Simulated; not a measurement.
Te2W: hydrostatic pressure series

These are results of an electronic-structure code, DFT PBE+D3(BJ), scalar-relativistic, plane waves, PAW, not measurements. Settings: 420 eV cutoff, 12×12×2 k-mesh, Gaussian smearing of 0.02 eV, no spin polarisation.

Reference structure (relaxed):

```
Te W
1.0
     3.50004    0.00000    0.00000
    -1.75002    3.03113    0.00000
     0.00000    0.00000   13.74427
Te W
4 2
Direct
  0.33333 0.66667 0.38282
  0.66667 0.33333 0.61718
  0.66667 0.33333 0.88282
  0.33333 0.66667 0.11718
  0.33333 0.66667 0.75000
  0.66667 0.33333 0.25000
```

Cell and atoms are relaxed at each pressure within the symmetry of the start, at zero temperature, so transitions that lower the symmetry aren't seen. The k-mesh given is that at zero pressure and may differ at others. a, b and c are the lengths of the cell vectors above. Gaps are Kohn–Sham gaps over the whole zone.

Spin-orbit coupling is left out, which matters for the bands and energies of heavy elements.

Pressures computed: 3, 8, 15, 30, 60 GPa.

(1) At which pressure does the cell have a = 3.322, b = 3.322 and c = 12.844 Å?

Answers

(1) About 15 GPa, where V/V0 = 0.842 and the crystal is a metal.

This form isn't the usual stable structure of the compound.

Cost: 8 of the runs behind this (inputs of 6 atoms) took 12 s to 1.7 min of wall time each (median 68 s), on one thread of Intel Xeon 6975P-C (Granite Rapids) or Intel Xeon Platinum 8488C (Sapphire Rapids). Among them: PBE+D3(BJ) cell relaxation, 12 s. The hosts were shared, so the times are rough. The program was a development build.
